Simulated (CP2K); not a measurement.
# TaRu (P4/mmm) in CP2K: a series of runs

One crystal, TaRu, is run at these levels: PBEsol, revPBE; tasks: relaxation of cell and atoms.

All numbers are computed with CP2K 2026.2; they aren't measurements. Logs are shortened: lines on timing, memory, paths and dates and some standing lists are left out, and cuts for length are marked.

## (1) The structure

Symmetry: P4/mmm, No. 123, tetragonal system. The conventional cell has a = 3.053 Å, b = 3.053 Å, c = 3.389 Å, α = 90.00°, β = 90.00°, γ = 90.00°. Around Ta (site symmetry 4/mmm) lie 8 Ru at 2.74 Å and 4 Ta at 3.05 Å. Ru (site symmetry 4/mmm) is surrounded by 8 Ta at 2.74 Å and 4 Ru at 3.05 Å.

## (2) Relaxation of cell and atoms, PBEsol

taru_vcrelax.inp

```
&GLOBAL
  PROJECT taru_vcrelax
  RUN_TYPE CELL_OPT
  PRINT_LEVEL LOW
&END GLOBAL
&FORCE_EVAL
  METHOD QS
  STRESS_TENSOR ANALYTICAL
  &DFT
    BASIS_SET_FILE_NAME BASIS_MOLOPT_UZH
    POTENTIAL_FILE_NAME POTENTIAL_UZH
    &MGRID
      CUTOFF 675
      REL_CUTOFF 60
      NGRIDS 5
    &END MGRID
    &QS
      METHOD GPW
      EPS_DEFAULT 1.0E-9
      EXTRAPOLATION USE_PREV_P
    &END QS
    &KPOINTS
      SCHEME MONKHORST-PACK 7 7 6
      GAMMA_CENTERED T
    &END KPOINTS
    &SCF
      SCF_GUESS ATOMIC
      EPS_SCF 1.0E-6
      MAX_SCF 100
      ADDED_MOS 16
      CHOLESKY OFF
      EPS_EIGVAL 1.0E-7
      &DIAGONALIZATION ON
        ALGORITHM STANDARD
      &END DIAGONALIZATION
      &MIXING ON
        METHOD BROYDEN_MIXING
        ALPHA 0.4
        BETA 1.5
        NBUFFER 8
      &END MIXING
      &SMEAR ON
        METHOD FERMI_DIRAC
        ELECTRONIC_TEMPERATURE [K] 580.226
      &END SMEAR
    &END SCF
    &XC
      &XC_FUNCTIONAL
        &GGA_X_PBE_SOL
        &END GGA_X_PBE_SOL
        &GGA_C_PBE_SOL
        &END GGA_C_PBE_SOL
      &END XC_FUNCTIONAL
    &END XC
    &PRINT
      &KPOINTS ON
      &END KPOINTS
      &MULLIKEN ON
        &EACH
          CELL_OPT 0
        &END EACH
        ADD_LAST NUMERIC
      &END MULLIKEN
      &MO ON
        ENERGIES T
        OCCUPATION_NUMBERS T
        &EACH
          QS_SCF 0
          CELL_OPT 0
        &END EACH
        ADD_LAST NUMERIC
      &END MO
    &END PRINT
  &END DFT
  &SUBSYS
    &CELL
      A 3.0530000000 0.0000000000 0.0000000000
      B 0.0000000000 3.0530000000 0.0000000000
      C 0.0000000000 0.0000000000 3.3890000000
      PERIODIC XYZ
    &END CELL
    &COORD
      SCALED
      Ta  0.5000000000 0.5000000000 0.5000000000
      Ru  0.0000000000 0.0000000000 0.0000000000
    &END COORD
    &KIND Ta
      BASIS_SET TZVP-MOLOPT-PBE-GTH-q13
      POTENTIAL GTH-PBE-q13
    &END KIND
    &KIND Ru
      BASIS_SET TZVP-MOLOPT-PBE-GTH-q16
      POTENTIAL GTH-PBE-q16
    &END KIND
    &PRINT
      &ATOMIC_COORDINATES ON
      &END ATOMIC_COORDINATES
      &CELL ON
      &END CELL
    &END PRINT
  &END SUBSYS
  &PRINT
    &FORCES ON
    &END FORCES
    &STRESS_TENSOR ON
    &END STRESS_TENSOR
  &END PRINT
&END FORCE_EVAL
&MOTION
  &CELL_OPT
    OPTIMIZER BFGS
    MAX_ITER 40
    MAX_FORCE [eV*angstrom^-1] 0.05
    RMS_FORCE [eV*angstrom^-1] 0.05
    MAX_DR 1.0E-2
    RMS_DR 1.0E-2
    EXTERNAL_PRESSURE [bar] 0.0
    PRESSURE_TOLERANCE [bar] 300
    KEEP_SPACE_GROUP T
  &END CELL_OPT
  &PRINT
    &TRAJECTORY ON
    &END TRAJECTORY
    &CELL ON
    &END CELL
    &FORCES ON
    &END FORCES
    &STRESS ON
    &END STRESS
    &RESTART OFF
    &END RESTART
    &RESTART_HISTORY OFF
    &END RESTART_HISTORY
  &END PRINT
&END MOTION
```

Potentials or basis: POTENTIAL_UZH Ta GTH-PBE-q13, Ru GTH-PBE-q16; TZVP-MOLOPT-PBE-GTH basis.

Command:

```bash
$ OMP_NUM_THREADS=1 cp2k.psmp -i taru_vcrelax.inp -o taru_vcrelax.out
```

taru_vcrelax.out:

```text

 CP2K| version string:                                       CP2K version 2026.2
 CP2K| Input file name                                          taru_vcrelax.inp

 GLOBAL| Force Environment number                                              1
 GLOBAL| Basis set file name                                    BASIS_MOLOPT_UZH
 GLOBAL| Potential file name                                       POTENTIAL_UZH
 GLOBAL| MM Potential file name                                     MM_POTENTIAL
 GLOBAL| Coordinate file name                                      __STD_INPUT__
 GLOBAL| Method name                                                        CP2K
 GLOBAL| Project name                                               taru_vcrelax
 GLOBAL| Run type                                                       CELL_OPT
 GLOBAL| FFT library                                                       FFTW3
 GLOBAL| Diagonalization library                                       ScaLAPACK
[... 7 lines left out ...]
 GLOBAL| CPU model name                                                  UNKNOWN

 CELL| Volume [angstrom^3]:                                            31.588222
 CELL| Vector a [angstrom]:       3.053     0.000     0.000   |a| =     3.053000
 CELL| Vector b [angstrom]:       0.000     3.053     0.000   |b| =     3.053000
 CELL| Vector c [angstrom]:       0.000     0.000     3.389   |c| =     3.389000
 CELL| Angle (b,c), alpha [degree]:                                    90.000000
 CELL| Angle (a,c), beta  [degree]:                                    90.000000
 CELL| Angle (a,b), gamma [degree]:                                    90.000000
 CELL| Numerically orthorhombic:                                             YES
 CELL| Periodicity                                                           XYZ

 CELL_REF| Volume [angstrom^3]:                                        31.588222
 CELL_REF| Vector a [angstrom     3.053     0.000     0.000   |a| =     3.053000
 CELL_REF| Vector b [angstrom     0.000     3.053     0.000   |b| =     3.053000
 CELL_REF| Vector c [angstrom     0.000     0.000     3.389   |c| =     3.389000
 CELL_REF| Angle (b,c), alpha [degree]:                                90.000000
 CELL_REF| Angle (a,c), beta  [degree]:                                90.000000
 CELL_REF| Angle (a,b), gamma [degree]:                                90.000000
 CELL_REF| Numerically orthorhombic:                                         YES
 CELL_REF| Periodicity                                                       XYZ

[... 8 lines left out ...]
 TOTAL NUMBERS AND MAXIMUM NUMBERS

  Total number of            - Atomic kinds:                                   2
                             - Atoms:                                          2
                             - Shell sets:                                     2
                             - Shells:                                        22
                             - Primitive Cartesian functions:                 13
                             - Cartesian basis functions:                     82
                             - Spherical basis functions:                     70

  Maximum angular momentum of- Orbital basis functions:                        3
                             - Local part of the GTH pseudopotential:          2
                             - Non-local part of the GTH pseudopotential:      4

 MODULE QUICKSTEP: ATOMIC COORDINATES IN ANGSTROM

   Atom Kind Element         X             Y             Z       Z(eff)     Mass
      1    1 Ta   73      1.526500      1.526500      1.694500  13.0000 180.9479
      2    2 Ru   44      0.000000      0.000000      0.000000  16.0000 101.0700

 SCF PARAMETERS         Density guess:                                    ATOMIC
[... 9 lines left out ...]
                        --------------------------------------------------------
                        level_shift [a.u.]:                             0.000000
                        added MOs                                        16    0
                        --------------------------------------------------------
                        Mixing method:                            BROYDEN_MIXING
[... 11 lines left out ...]
 *******************************************************************************
 BRILLOUIN| K-point scheme                                        Monkhorst-Pack
 BRILLOUIN| K-Point grid                                             7    7    6
 BRILLOUIN| Gamma-centered k-point mesh                                     ON
 BRILLOUIN| K-point symmetry accuracy                               0.100000E-05
 BRILLOUIN| K-Point point group symmetrization                               OFF
[... 100 lines left out ...]
     1 NoMix/Diag. 0.40E+00    3.5     0.88792885      -153.0832441136 -1.53E+02
     2 Broy./Diag. 0.40E+00    4.2     0.16572152      -154.8442613326 -1.76E+00
     3 Broy./Diag. 0.40E+00    4.2     0.02247204      -153.1441700796  1.70E+00
     4 Broy./Diag. 0.40E+00    4.2     0.03612363      -152.5553562158  5.89E-01
     5 Broy./Diag. 0.40E+00    4.2     0.00375496      -152.2237508899  3.32E-01
     6 Broy./Diag. 0.40E+00    4.3     0.00257912      -152.2281985933 -4.45E-03
     7 Broy./Diag. 0.40E+00    4.2     0.00048535      -152.2323527488 -4.15E-03
     8 Broy./Diag. 0.40E+00    4.2     0.00017389      -152.2316304179  7.22E-04
     9 Broy./Diag. 0.40E+00    4.2     0.00006544      -152.2324042992 -7.74E-04
    10 Broy./Diag. 0.40E+00    4.2     0.00002455      -152.2321872571  2.17E-04
    11 Broy./Diag. 0.40E+00    4.2     0.00000796      -152.2323038526 -1.17E-04
    12 Broy./Diag. 0.40E+00    4.2     0.00000121      -152.2322758333  2.80E-05
    13 Broy./Diag. 0.40E+00    4.2     0.00000189      -152.2322808789 -5.05E-06
    14 Broy./Diag. 0.40E+00    4.2     0.00000007      -152.2322820386 -1.16E-06
[... 175 lines left out ...]
 OPT|
 OPT| Maximum step size                                             0.0073502346
 OPT| Convergence limit for maximum step size                       0.0100000000
 OPT| Maximum step size is converged                                         YES
 OPT|
 OPT| RMS step size                                                 0.0030839883
 OPT| Convergence limit for RMS step size                           0.0100000000
 OPT| RMS step size is converged                                             YES
 OPT|
 OPT| Maximum gradient                                              0.0064686737
 OPT| Convergence limit for maximum gradient                        0.0009723453
 OPT| Maximum gradient is converged                                           NO
 OPT|
 OPT| RMS gradient                                                  0.0026200022
 OPT| Convergence limit for RMS gradient                            0.0009723453
 OPT| RMS gradient is converged                                               NO
 OPT|
 OPT| Pressure deviation [bar]                                 -43042.2617335433
 OPT| Pressure tolerance [bar]                                    300.0000000000
 OPT| Pressure is converged                                                   NO
 OPT| **************************************************************************
[... 99 lines left out ...]
 OPT| Total energy [hartree]                                     -152.2326579592
 OPT| Internal pressure [bar]                                    2499.6979672552
 OPT| Effective energy change [hartree]                            -0.0002705299
 OPT| Predicted energy change [hartree]                            -0.0002746709
 OPT| Scaling factor                                                0.0000000000
 OPT| Step size                                                     0.0431294668
 OPT| Trust radius                                                  0.4724315332
 OPT| Decrease in energy                                                     YES
 OPT|
 OPT| Maximum step size                                             0.0431294668
 OPT| Convergence limit for maximum step size                       0.0100000000
 OPT| Maximum step size is converged                                          NO
 OPT|
 OPT| RMS step size                                                 0.0174726860
 OPT| Convergence limit for RMS step size                           0.0100000000
 OPT| RMS step size is converged                                              NO
 OPT|
 OPT| Maximum gradient                                              0.0012637356
 OPT| Convergence limit for maximum gradient                        0.0009723453
 OPT| Maximum gradient is converged                                           NO
 OPT|
 OPT| RMS gradient                                                  0.0005992427
 OPT| Convergence limit for RMS gradient                            0.0009723453
 OPT| RMS gradient is converged                                              YES
 OPT|
 OPT| Pressure deviation [bar]                                   2499.6979672552
 OPT| Pressure tolerance [bar]                                    300.0000000000
 OPT| Pressure is converged                                                   NO
 OPT| **************************************************************************
[... 624 lines left out ...]
 OPT|
 OPT| RMS step size                                                 0.0003064230
 OPT| Convergence limit for RMS step size                           0.0100000000
 OPT| RMS step size is converged                                             YES
 OPT|
 OPT| Maximum gradient                                              0.0000215094
 OPT| Convergence limit for maximum gradient                        0.0009723453
 OPT| Maximum gradient is converged                                          YES
 OPT|
 OPT| RMS gradient                                                  0.0000088767
 OPT| Convergence limit for RMS gradient                            0.0009723453
 OPT| RMS gradient is converged                                              YES
 OPT|
 OPT| Pressure deviation [bar]                                   -129.4427413298
 OPT| Pressure tolerance [bar]                                    300.0000000000
 OPT| Pressure is converged                                                  YES
 OPT| **************************************************************************

 *******************************************************************************
 ***                    GEOMETRY OPTIMIZATION COMPLETED                      ***
 *******************************************************************************

 write_final_structure: Optimization converged, writing XYZ file gladly:
  taru_vcrelax-FINAL-1_7.xyz

 write_final_structure: Optimization converged, writing CIF file gladly:
  taru_vcrelax-FINAL-1_7.cif

 write_final_structure: Done!

                    Reevaluating energy at the minimum

 CELL| Volume [angstrom^3]:                                            30.975013
 CELL| Vector a [angstrom]:       3.044     0.000     0.000   |a| =     3.044412
 CELL| Vector b [angstrom]:       0.000     3.044     0.000   |b| =     3.044412
 CELL| Vector c [angstrom]:       0.000     0.000     3.342   |c| =     3.341986
 CELL| Angle (b,c), alpha [degree]:                                    90.000000
 CELL| Angle (a,c), beta  [degree]:                                    90.000000
 CELL| Angle (a,b), gamma [degree]:                                    90.000000
 CELL| Numerically orthorhombic:                                             YES
 CELL| Periodicity                                                           XYZ
[... 547 lines left out ...]
 MO|     30               1.570522              42.736075               0.000000
 MO|     31               1.634639              44.480795               0.000000
 MO| Sum:                                                              29.990544
 MO| E(Fermi):            0.610529 a.u.         16.613331 eV

 [... the levels of further k-points ...]

 !-----------------------------------------------------------------------------!
                     Mulliken Population Analysis

 #  Atom  Element  Kind  Atomic population                           Net charge
       1     Ta       1         12.680421                              0.319579
       2     Ru       2         16.319579                             -0.319579
 # Total charge                             29.000000                  0.000000

 !-----------------------------------------------------------------------------!

 ENERGY| Total FORCE_EVAL ( QS ) energy [hartree]           -152.232702501675504
```

It took 8 min on 1 thread of Arm Neoverse V2, shared host; peak memory 0.45 GiB.

What came out:

| Item | Value |
| --- | --- |
| Free energy | -4142.4625 eV |
| Relaxed volume | 15.49 Å³/atom |
| Relaxed cell | a = 3.044 Å, b = 3.044 Å, c = 3.342 Å, α = 90.00°, β = 90.00°, γ = 90.00° |
| Space group after relaxing (to 0.05 Å) | P4/mmm (No. 123) |
| Energy gained by relaxing | 5.7 meV/atom |
| Ionic steps | 9 |
| Pressure after relaxing | 0.0 GPa |
| Band gap on the k mesh | none (metal or under the smearing width) |
| Mulliken charges | Ta +0.32; Ru -0.32 e |

Step by step:
```tsv
step	energy change (eV)	largest force (eV/Å)	volume (Å³)
1	0.0000	0.0000	31.59
2	-0.0029	0.0000	31.49
3	-0.0102	0.0000	30.95
4	-0.0103	0.0000	30.97
5	-0.0111	0.0000	31.03
6	-0.0114	0.0000	31.02
7	-0.0114	0.0000	30.98
8	-0.0114	0.0000	30.98
9	-0.0114	0.0000	30.98
```

Final structure:
```
Ta Ru
1.0
     3.04441    0.00000    0.00000
     0.00000    3.04441    0.00000
     0.00000    0.00000    3.34199
Ta Ru
1 1
Direct
  0.50000 0.50000 0.50000
  0.00000 0.00000 0.00000
```

Levels at points of the mesh, in eV from the Fermi level:
```tsv
k point	band 10	band 11	band 12	band 13	band 14	band 15	band 16	band 17	band 18	band 19
(0.00, 0.00, 0.00)	-6.18	-5.97	-2.53	-2.53	-1.71	0.47	1.75	4.42	4.54	4.54
(0.00, 0.00, 0.50)	-5.01	-4.19	-2.70	-2.05	-2.05	-1.01	0.03	0.67	0.67	3.00
```

Caveat: Mulliken charges move with the basis; the potentials were made for another functional, which shifts forces and pressure; the basis of atomic orbitals isn't converged, which shifts pressures, moduli and gaps. Spin-orbit coupling is left out, which matters for the levels of Ta.

(Continued in part 2 of 2.)
